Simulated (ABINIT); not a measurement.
# CuO (Tenorite) (P1) in ABINIT: single point with PBEsol

Aim: the single point of CuO (Tenorite) with PBEsol.

All numbers are computed with ABINIT 10.8.3 (patched build); they aren't measurements. Logs are shortened: lines on timing, memory, paths and dates and some standing lists are left out, and cuts for length are marked. The log counts tension as positive stress, the text compression.

**1. The cell of the first run**

The typed cell holds 4 atoms: a = 2.904 Å, b = 2.904 Å, c = 5.132 Å, α = 97.78°, β = 97.78°, γ = 72.32°.

**2. Single point, PBEsol (atoms moved at random, drawn with an rms of 0.05 Å)**

File run.abi:

```
pp_dirpath "./"
pseudos "Cu.GGA_PBE-JTH.xml, O.GGA_PBE-JTH.xml"

acell 3*1.0
rprim
     4.4307463581    -3.2378567419     0.0000000000
     4.4307463581     3.2378567419     0.0000000000
    -1.6262120467     0.0000000000     9.5609491272
ntypat 2
znucl 29 8
natom 4
typat 1 1 2 2
xred
     0.5057020000    -0.0099960000     0.4952360000
     0.0115430000     0.5010150000    -0.0027230000
     0.4001180000     0.5775250000     0.7609880000
     0.5763470000     0.4140770000     0.2581400000
chkprim 0
chksymtnons 0
tolsym 1.0e-6

ecut 26.0
pawecutdg 48.0
pawxcdev 0

kptopt 1
ngkpt 10 10 5
nshiftk 1
shiftk 0.0 0.0 0.0

ixc -116133

nband 30
occopt 3
tsmear 0.00183747

nstep 100
tolvrs 1.0e-9

iomode 3
prtwf 0
prtden 0
prteig 0
prtebands 0
enunit 2
```

Potentials or basis: JTH PAW PBE v2.0.

On the command line:

```
> abinit run.abi > log 2>&1
```

run.abo:

```text
.Version 10.8.3 of ABINIT
 Symmetries : space group P1 (#  1); Bravais aP (primitive triclinic)
================================================================================
 Values of the parameters that define the memory need of the present run
     intxc =       0    ionmov =       0      iscf =      17    lmnmax =      18
     lnmax =       6     mgfft =      48  mpssoang =       3    mqgrid =    3001
     natom =       4  nloc_mem =       2    nspden =       1   nspinor =       1
    nsppol =       1      nsym =       1    n1xccc =       1    ntypat =       2
    occopt =       3   xclevel =       2
       mpw =        1751          nfft =       34992          nkpt =         252
 PAW method is used; the additional fine FFT grid is defined by:
   mgfftf=        64    nfftf =     82944
================================================================================
================================================================================

--------------------------------------------------------------------------------
------------- Echo of variables that govern the present computation ------------
--------------------------------------------------------------------------------
 -outvars: echo values of preprocessed input variables --------
            acell      1.0000000000E+00  1.0000000000E+00  1.0000000000E+00 Bohr
              amu      6.35460000E+01  1.59994000E+01
          chkprim           0
      chksymtnons           0
             ecut      2.60000000E+01 Hartree
           enunit           2
                       outvar_i_n : Printing only first  50 k-points.
              ixc     -116133
                       outvar_i_n : Printing only first  50 k-points.
         kptrlatt       10    0    0      0   10    0      0    0    5
          kptrlen      4.84913172E+01
            natom           4
            nband          30
            ngfft          27      27      48
          ngfftdg          36      36      64
             nkpt         252
            nstep         100
             nsym           1
           ntypat           2
                       prtocc : prtvol=0, do not print more k-points.
           occopt           3
        pawecutdg      4.80000000E+01 Hartree
         pawxcdev           0
           prtden           0
        prtebands           0
           prteig           0
            prtwf           0
            rprim      4.4307463581E+00 -3.2378567419E+00  0.0000000000E+00
                       4.4307463581E+00  3.2378567419E+00  0.0000000000E+00
                      -1.6262120467E+00  0.0000000000E+00  9.5609491272E+00
          spgroup           1
           tolsym      1.00000000E-06
           tolvrs      1.00000000E-09
           tsmear      1.83747000E-03 Hartree
            typat      1  1  2  2
           useylm           1
                       outvars : Printing only first  50 k-points.
           xangst      7.3607957574E-01 -8.8359695259E-01  2.5056150397E+00
                       1.2041124034E+00  8.3866132422E-01 -1.3776845288E-02
                       1.6373591212E+00  3.0396915359E-01  3.8501703790E+00
                       2.1000541289E+00 -2.7803341781E-01  1.3060429095E+00
            xcart      1.3909888050E+00 -1.6697562461E+00  4.7349262020E+00
                       2.2754426672E+00  1.5848402152E+00 -2.6034464473E-02
                       3.0941603088E+00  5.7441845101E-01  7.2757675544E+00
                       3.9685271532E+00 -5.2540701351E-01  2.4680634077E+00
             xred      5.0570200000E-01 -9.9960000000E-03  4.9523600000E-01
                       1.1543000000E-02  5.0101500000E-01 -2.7230000000E-03
                       4.0011800000E-01  5.7752500000E-01  7.6098800000E-01
                       5.7634700000E-01  4.1407700000E-01  2.5814000000E-01
            znucl       29.00000    8.00000

================================================================================

 chkinp: Checking input parameters for consistency.

================================================================================
== DATASET  1 ==================================================================

--- !DatasetInfo
iteration_state: {dtset: 1, }
dimensions: {natom: 4, nkpt: 252, mband: 30, nsppol: 1, nspinor: 1, nspden: 1, mpw: 1751, }
cutoff_energies: {ecut:  26.0, pawecutdg:  48.0, }
electrons: {nelect:   5.00000000E+01, charge:   0.00000000E+00, occopt:   3.00000000E+00, tsmear:   1.83747000E-03, }
meta: {optdriver: 0, ionmov: 0, optcell: 0, iscf: 17, paral_kgb: 0, }
...

 Real(R)+Recip(G) space primitive vectors, cartesian coordinates (Bohr,Bohr^-1):
 R(1)=  4.4307464 -3.2378567  0.0000000  G(1)=  0.1128478 -0.1544231  0.0191942
 R(2)=  4.4307464  3.2378567  0.0000000  G(2)=  0.1128478  0.1544231  0.0191942
[... 111 lines left out ...]

================================================================================

 ----iterations are completed or convergence reached----

 Mean square residual over all n,k,spin=   67.920E-09; max=  22.685E-05
 reduced coordinates (array xred) for    4 atoms
       0.505702000000     -0.009996000000      0.495236000000
       0.011543000000      0.501015000000     -0.002723000000
       0.400118000000      0.577525000000      0.760988000000
       0.576347000000      0.414077000000      0.258140000000
 rms dE/dt=  1.1763E-01; max dE/dt=  2.1919E-01; dE/dt below (all hartree)
    1       0.032950159433      0.003546321746     -0.164309319075
    2       0.126891113298      0.063046188453     -0.183307907256
    3      -0.128869988382     -0.025271679999      0.219189019419
    4      -0.030617284614     -0.041231701604      0.127797887374

 cartesian coordinates (angstrom) at end:
    1      0.73607957574307    -0.88359695259134     2.50561503968384
    2      1.20411240339132     0.83866132422229    -0.01377684528802
    3      1.63735912117501     0.30396915359061     3.85017037900905
    4      2.10005412891950    -0.27803341780848     1.30604290952998

 cartesian forces (hartree/bohr) at end:
    1     -0.00410604626799     0.00453040734054     0.01647058625562
    2     -0.02142150603154     0.00984890811173     0.01551252017259
    3      0.01740705041507    -0.01600820147875    -0.01998117986814
    4      0.00812050188446     0.00162888602649    -0.01200192656008
 frms,max,avg= 1.3772987E-02 2.1421506E-02  -1.250E-05  1.023E-05  1.436E-05 h/b

 cartesian forces (eV/Angstrom) at end:
    1     -0.21114138839652     0.23296291211827     0.84695159838561
    2     -1.10153812934536     0.50645121783284     0.79768585958393
    3      0.89510652161458    -0.82317481717324    -1.02747358013263
    4      0.41757299612730     0.08376068722213    -0.61716387783690
 frms,max,avg= 7.0823548E-01 1.1015381E+00  -6.429E-04  5.258E-04  7.382E-04 e/A
 length scales=  1.000000000000  1.000000000000  1.000000000000 bohr
              =  0.529177210544  0.529177210544  0.529177210544 angstroms
 Fermi (or HOMO) energy (hartree) =   0.20153   Average Vxc (hartree)=  -0.42907
 Eigenvalues (hartree) for nkpt= 252  k points:
 kpt#   1, nband= 30, wtk=  0.00200, kpt=  0.0000  0.0000  0.0000 (reduced coord)
  -3.92596   -3.92265   -2.37126   -2.36956   -2.36757   -2.36595   -2.35397   -2.35145
  -0.52902   -0.47983   -0.10009   -0.00495    0.00937    0.06930    0.07656    0.08117
   0.09112    0.09864    0.11106    0.11355    0.11783    0.12243    0.12631    0.14281
   0.20979    0.23574    0.26142    0.41750    0.49821    0.68496
      occupation numbers for kpt#   1
   2.00000    2.00000    2.00000    2.00000    2.00000    2.00000    2.00000    2.00000
   2.00000    2.00000    2.00000    2.00000    2.00000    2.00000    2.00000    2.00000
   2.00000    2.00000    2.00000    2.00000    2.00000    2.00000    2.00000    2.00000
   0.02212    0.00000    0.00000    0.00000    0.00000    0.00000
 prteigrs : prtvol=0 or 1, do not print more k-points.

 Fermi (or HOMO) energy (eV) =   5.48398   Average Vxc (eV)= -11.67558
 Eigenvalues (   eV  ) for nkpt= 252  k points:
 kpt#   1, nband= 30, wtk=  0.00200, kpt=  0.0000  0.0000  0.0000 (reduced coord)
-106.83073 -106.74061  -64.52533  -64.47891  -64.42489  -64.38065  -64.05475  -63.98623
 -14.39533  -13.05697   -2.72348   -0.13475    0.25492    1.88584    2.08324    2.20885
   2.47953    2.68400    3.02216    3.08998    3.20619    3.33163    3.43719    3.88615
   5.70865    6.41482    7.11355   11.36085   13.55692   18.63865
 prteigrs : prtvol=0 or 1, do not print more k-points.

--- !EnergyTerms
iteration_state     : {dtset: 1, }
comment             : Components of total free energy in Hartree
kinetic             :  3.68300708084797E+01
hartree             :  1.04199274579757E+02
xc                  : -1.11806960910964E+01
Ewald energy        : -2.48224143490222E+02
psp_core            :  1.52386631135444E+01
local_psp           : -2.62786504664435E+02
PAW spherical_terms : -6.18939269040779E+01
internal            : -4.27817262648050E+02
'-kT*entropy'       : -6.92310274793481E-04
total_energy        : -4.27817954958325E+02
total_energy_eV     : -1.16415196153367E+04
...

--- !EnergyTermsDC
iteration_state     : {dtset: 1, }
comment             : '"Double-counting" decomposition of free energy'
band_energy         : -4.36746384746887E+01
Ewald energy        : -2.48224143490222E+02
psp_core            :  1.52386631135444E+01
xc_dc               : -1.00827658442520E+02
PAW spherical_terms : -5.03294864433617E+01
internal            : -4.27817263737249E+02
'-kT*entropy'       : -6.92310274793481E-04
total_energy_dc     : -4.27817956047524E+02
total_energy_dc_eV  : -1.16415196449753E+04
...

--- !EnergyTermsWithPAWCore
iteration_state     : {dtset: 1, }
comment             : 'Components of total free energy, including PAW core contributions'
Total energy        : -3.45725808048901E+03
Total energy DC     : -3.45725808157821E+03
Total energy (eV)   : -9.40767849802253E+04
Total energy DC (eV): -9.40767850098639E+04
...

 Cartesian components of stress tensor (hartree/bohr^3)
  sigma(1 1)=  4.70087532E-05  sigma(3 2)= -2.42638492E-05
  sigma(2 2)=  9.14190285E-06  sigma(3 1)=  7.43826943E-05
  sigma(3 3)=  1.07445657E-04  sigma(2 1)=  2.52391345E-07

-Cartesian components of stress tensor (GPa)         [Pressure= -1.6044E+00 GPa]
- sigma(1 1)=  1.38304527E+00  sigma(3 2)= -7.13867090E-01
- sigma(2 2)=  2.68964068E-01  sigma(3 1)=  2.18841442E+00
- sigma(3 3)=  3.16116037E+00  sigma(2 1)=  7.42560975E-03

== END DATASET(S) ==============================================================
================================================================================

 -outvars: echo values of variables after computation  --------
            acell      1.0000000000E+00  1.0000000000E+00  1.0000000000E+00 Bohr
           etotal     -4.2781795605E+02
            fcart     -4.1060462680E-03  4.5304073405E-03  1.6470586256E-02
                      -2.1421506032E-02  9.8489081117E-03  1.5512520173E-02
                       1.7407050415E-02 -1.6008201479E-02 -1.9981179868E-02
                       8.1205018845E-03  1.6288860265E-03 -1.2001926560E-02
            rprim      4.4307463581E+00 -3.2378567419E+00  0.0000000000E+00
                       4.4307463581E+00  3.2378567419E+00  0.0000000000E+00
                      -1.6262120467E+00  0.0000000000E+00  9.5609491272E+00
           strten      4.7008753246E-05  9.1419028509E-06  1.0744565696E-04
                      -2.4263849217E-05  7.4382694350E-05  2.5239134540E-07
           xangst      7.3607957574E-01 -8.8359695259E-01  2.5056150397E+00
                       1.2041124034E+00  8.3866132422E-01 -1.3776845288E-02
                       1.6373591212E+00  3.0396915359E-01  3.8501703790E+00
                       2.1000541289E+00 -2.7803341781E-01  1.3060429095E+00
             xred      5.0570200000E-01 -9.9960000000E-03  4.9523600000E-01
                       1.1543000000E-02  5.0101500000E-01 -2.7230000000E-03
                       4.0011800000E-01  5.7752500000E-01  7.6098800000E-01
                       5.7634700000E-01  4.1407700000E-01  2.5814000000E-01
 Calculation completed.
```

It took 9.8 min on 1 thread of Intel Xeon 6975P-C (Granite Rapids), shared host; peak memory 0.42 GiB.

Results:

```
Free energy                                           : -11641.5196 eV
Pressure                                              : -1.6 GPa
Largest force                                         : 1.592 eV/Å
Band gap on the k mesh                                : none (metal or under the smearing width)
Valence electrons inside the program's atomic spheres : Cu 17.31, 17.32; O 4.49
```

Forces in eV/Å, atoms in the order of the input:
```
Cu  -0.211  0.233  0.847
Cu  -1.102  0.506  0.798
O    0.895 -0.823 -1.027
O    0.418  0.084 -0.617
```

Stress tensor (GPa, compression positive):
```
-1.38 -0.01 -2.19
-0.01 -0.27  0.71
-2.19  0.71 -3.16
```

Levels at points of the mesh, in eV from the Fermi level:
```csv
k point,band 23,band 24,band 25,band 26,band 27,band 28
"(0.00, 0.00, 0.00)",-2.05,-1.60,0.22,0.93,1.63,5.88
"(0.50, 0.00, 0.00)",-1.46,-1.36,0.00,0.27,4.81,6.19
"(0.00, 0.50, 0.00)",-1.46,-1.33,-0.11,0.36,4.76,6.17
"(0.50, 0.50, 0.00)",-1.67,-1.18,-0.63,1.02,3.25,6.86
```

Caveat: the PAW data sets were made with another functional, which shifts forces and pressure a little; the run has no spin polarisation; semilocal functionals often make such compounds metallic where correlation or magnetic order opens a gap, which also shifts bond lengths.
